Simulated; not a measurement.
**How much do the gradients of CaAlSiHO5 depend on the method?**

Cell: a Materials Project structure (computed, not necessarily an observed phase), atoms as given.

```xyz
36
Lattice="5.7515 0.0000 0.0000 0.0000 7.1200 0.0000 0.0000 0.0000 8.6050" Properties=species:S:1:pos:R:3 pbc="T T T"
Ca    2.7015    4.5305    1.4143
Ca    5.5773    6.1495    7.1907
Ca    3.0500    0.9705    2.8882
Ca    0.1742    2.5895    5.7168
Al    1.3966    1.6921    0.0459
Al    4.2724    1.8678    8.5591
Al    1.4791    5.4278    4.3484
Al    4.3549    5.2521    4.2566
Si    5.6801    2.6994    2.6692
Si    0.0714    6.2594    1.6334
Si    2.8043    0.8605    5.9359
Si    2.9472    4.4205    6.9717
H     2.7604    3.3974    4.2429
H     5.6361    0.1626    4.3621
H     2.9912    6.9574    0.0596
H     0.1154    3.7226    8.5454
O     2.8436    4.3036    3.7500
O     5.7193    6.3763    4.8550
O     2.9079    0.7436    0.5525
O     0.0322    2.8164    8.0525
O     4.3615    2.7514    1.6600
O     1.4857    0.8086    6.9450
O     1.3900    6.3114    2.6425
O     4.2658    4.3686    5.9625
O     2.8257    3.0615    7.9924
O     5.7015    0.4984    0.6127
O     2.9258    6.6215    4.9152
O     0.0500    4.0584    3.6898
O     3.2910    5.6166    8.0280
O     0.4152    5.0634    0.5770
O     2.4605    2.0566    4.8795
O     5.3363    1.5034    3.7255
O     1.5401    4.6182    6.1156
O     4.4159    6.0618    2.4894
O     4.2114    1.0582    6.7919
O     1.3356    2.5018    1.8131
```

Atom numbers follow the list; atoms alike are taken as one site, whose name carries the number of the first.

First run. All values are calculated (DFT, PBE, plane waves and PAW, scalar-relativistic, 420 eV cutoff, Γ-centred 4×3×3 k-points, Fermi–Dirac smearing 0.02 eV), not measured.

```csv
site,atom,V_zz (10²¹ V/m²),η
Ca,1,-2.63,0.15
Al,5,2.60,0.82
Si,9,1.99,1.00
H,13,1.88,0.05
O17,17,7.68,0.67
O21,21,6.42,0.43
O25,25,6.72,0.78
O29,29,5.64,0.18
O33,33,6.69,0.25
```

Second run. The same atoms and settings, except that the gradients are read without the response of the frozen cores to their surroundings (frozen_core: stored), which the first run includes.

Problem. Given the first result, estimate the second.

Solution. 

```json
{"site": "Ca", "atom": "1", "V_zz": "-2.63", "η": "0.15", "change of V_zz": "0.00"}
{"site": "Al", "atom": "5", "V_zz": "2.58", "η": "0.97", "change of V_zz": "-0.02"}
{"site": "Si", "atom": "9", "V_zz": "1.87", "η": "0.98", "change of V_zz": "-0.12"}
{"site": "H", "atom": "13", "V_zz": "1.88", "η": "0.05", "change of V_zz": "0.00"}
{"site": "O17", "atom": "17", "V_zz": "7.89", "η": "0.67", "change of V_zz": "+0.21"}
{"site": "O21", "atom": "21", "V_zz": "6.61", "η": "0.43", "change of V_zz": "+0.19"}
{"site": "O25", "atom": "25", "V_zz": "6.92", "η": "0.78", "change of V_zz": "+0.20"}
{"site": "O29", "atom": "29", "V_zz": "5.82", "η": "0.17", "change of V_zz": "+0.18"}
{"site": "O33", "atom": "33", "V_zz": "6.89", "η": "0.25", "change of V_zz": "+0.20"}
```

The largest change of V_zz is on O17, from 7.68 to 7.89. In per cent, |V_zz| changes by 0 on Ca, -1 on Al, -6 on Si, 0 on H, +3 on O (all sites that start above 0.5).

Run times: two timed runs behind this (inputs of 36 atoms) took 1.8 min of wall time each, on one thread of Arm Neoverse V1. Launch command: `dft run input.yaml --threads 1 --pin off --max-ram 2560MiB --backend cpu --events-out ev --progress --plain --runs-dir out`. The hosts were shared with other jobs. The program was a development build.
